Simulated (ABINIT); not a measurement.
Si in ABINIT: the effect of dispersion

The system is Si.

```xyz
1
Lattice="-1.6269 1.6269 1.3203 1.6269 -1.6269 1.3203 1.6269 1.6269 -1.3203" Properties=species:S:1:pos:R:3 pbc="T T T"
Si    0.0000    0.0000    0.0000
```

This isn't the form of Si at room conditions, which is diamond.

Alike in all runs:

- Program: ABINIT 10.8.3 (patched build)
- Task: relaxation of cell and atoms
- Functional: PBE
- Potentials or basis: JTH PAW PBE v2.0
- Cutoff: 408 eV
- k mesh: 13 × 13 × 13
- Occupations: fermi-dirac, width 0.05 eV
- Spin: no spin polarisation

Each run relaxes the cell or the atoms first.

```csv
dispersion,relaxed volume (Å³/atom),relaxed volume (Å³/atom)
none,?,?
D3,14.17,14.17
D3(BJ),13.79,13.79
D2,14.10,14.10
```

What does the run with dispersion none give?

Relaxed volume 14.53 Å³/atom; relaxed volume 14.53 Å³/atom.

Caveats: pairwise dispersion overbinds metals, which lowers pressure and volume (some runs); the atomic spheres overlap (some runs).

Wall time of the runs: PBE cell relaxation, 48 s; PBE+D3(BJ) cell relaxation, 61 s; PBE+D3 cell relaxation, 1.9 min; PBE+D2 cell relaxation, 3.7 min. They ran on one thread of Arm Neoverse V1. The times give a sense of scale, and aren't a controlled comparison. The hosts were shared with other jobs.
